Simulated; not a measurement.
**Bi: the effect of functional**

Bi:

```
CELL_PARAMETERS angstrom
4.65841 0.00000 0.00000
0.00000 4.52639 0.00000
-0.34597 0.00000 6.51195
ATOMIC_POSITIONS crystal
Bi 0.25137 0.25000 0.74873
Bi 0.74863 0.75000 0.25127
Bi 0.24989 0.25000 0.24888
Bi 0.75011 0.75000 0.75112
```

This isn't the form of Bi at room conditions, which is rhombohedral.

Alike in all runs:

```yaml
Program: an electronic-structure code
Task: band structure
Potentials_or_basis: all-electron LAPW, scalar-relativistic
Cutoff: 171 eV (chosen from the basis error)
Basis_error_allowed: 0.002 eV/atom
k_mesh: 6 × 6 × 4
Occupations: fermi-dirac, width 0.05 eV
Spin: no spin polarisation
```

```tsv
functional	pressure (GPa)
PBEsol	-1.3
LDA	?
r2SCAN	0.1
PBE	1.2
```

Question: What does the run with functional LDA give?

Answer: Pressure -2.6 GPa.

Timing: 4 timed runs behind this (inputs of 4 atoms) took 64 to 69 s of wall time each, on 2 threads of Arm Neoverse V2. The hosts were shared, so the times are rough. The program was a development build.
